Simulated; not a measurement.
## Fe₂C

Computed with an electronic-structure code (plane waves, PAW, 500 eV cutoff): r²SCAN, scalar-relativistic, collinear spin, Γ-centred 8×6×10 mesh, 0.05 eV Gaussian smearing. The datasets are the program's generated set soft_2.

```
CELL_PARAMETERS angstrom
4.21774 0.00000 0.00000
0.00000 4.81858 0.00000
0.00000 0.00000 2.79521
ATOMIC_POSITIONS crystal
Fe 0.24939 0.65838 0.00000
Fe 0.75061 0.34162 0.00000
Fe 0.25061 0.15838 0.50000
Fe 0.74939 0.84162 0.50000
C 0.00000 0.00000 0.00000
C 0.50000 0.50000 0.50000
```

The chain of runs began from a cell from COD that may be a prediction, expanded in volume.

Magnetic state: ferromagnetic, site spin moments Fe 1.94; C -0.16 μB.

The cell above was scaled in volume, and shape and atoms were relaxed at each volume within its symmetry. Energies are counted from the cell above.

| V (Å³/atom) | ΔE (meV/atom) | P from the stress (GPa) |
| --- | --- | --- |
| 9.089 | 11.57 | 10.23 |
| 9.279 | 2.78 | 4.73 |
| 9.468 | 0.00 | 0.03 |
| 9.657 | 2.64 | -4.46 |
| 9.847 | 10.33 | -8.46 |
| 10.131 | 29.97 | -13.56 |

Do the energies and the pressures agree? Compare −ΔE/ΔV between neighbouring points (1 meV/Å³ = 0.1602 GPa) with the mean of their pressures.

```
interval (Å³/atom)  −ΔE/ΔV (GPa)  mean P (GPa)
      9.09 to 9.28           7.4           7.5
      9.28 to 9.47           2.3           2.4
      9.47 to 9.66          -2.2          -2.2
      9.66 to 9.85          -6.5          -6.5
     9.85 to 10.13         -11.1         -11.0
```
They differ by 0.07 GPa at most.

What do the two routes give for V0, B0 and B0′?

A third-order Birch–Murnaghan fit of the energies: V0 = 9.47 Å³/atom, B0 = 231 GPa, B0′ = 4.0. A polynomial of P in ln V, with B = −dP/d ln V at P = 0: V0 = 9.47 Å³/atom, B0 = 232 GPa, B0′ = 4.1.

The largest spin moment goes from 1.87 to 2.02 μB along the curve.

B0·V0 = 230.9 GPa × 9.47 Å³ = 13.64 eV/atom sets the scale: near the minimum ΔE ≈ ½ B0 V0 x², with x = V/V0 − 1, and a pressure of 2.3 GPa squeezes the volume by about 1 %. At the ends of the curve: x = −4.0 % predicts 10.8 meV/atom and the run gives 11.6; x = +7.0 % predicts 33.6 meV/atom and the run gives 30.0. The curve is steeper than the parabola on the compressed side and flatter on the expanded side: the bulk modulus rises with pressure.

The moment grows with the volume: wider spacing narrows the bands, and exchange then polarises them more fully.

The run wasn't fully tested for a lower electronic state. Site moments are of spin, integrated over atomic spheres. The run is a metal.

The equation of state describes a stiff ferromagnetic metal, with a bulk modulus of about 231 GPa, well above that of bcc iron. Carbon sits in distorted octahedra of iron, and the likely source of the stiffness is the short, directional Fe–C bonds formed by C 2p and Fe 3d states, which add resistance to compression beyond that of the metallic Fe–Fe bonding. The same hybridisation broadens the iron d bands and helps keep the moment of 1.94 μB below that of bcc iron. The small opposite moment on carbon fits covalent spin polarisation through these bonds rather than an independent magnetic centre. As r²SCAN tends to overstate exchange splitting in itinerant iron magnets, the iron moment is probably somewhat too large.

The modest change in moment along the curve gives no sign of a magnetic collapse within the compression covered. A smooth minimum in volume doesn't establish stability against decomposition into iron and graphite or into carbides poorer in carbon.

Cost: 6 of the runs behind this (inputs of 6 atoms) took 90 s to 2.1 min of wall time each (median 2 min), on 4 threads of Arm Neoverse V2. Launch command: `dft run input.yaml --threads 4 --pin off --max-ram 7168MiB --backend cpu --events-out ev --progress --plain --runs-dir out`. The hosts were shared, so the times are rough. The program was a development build.
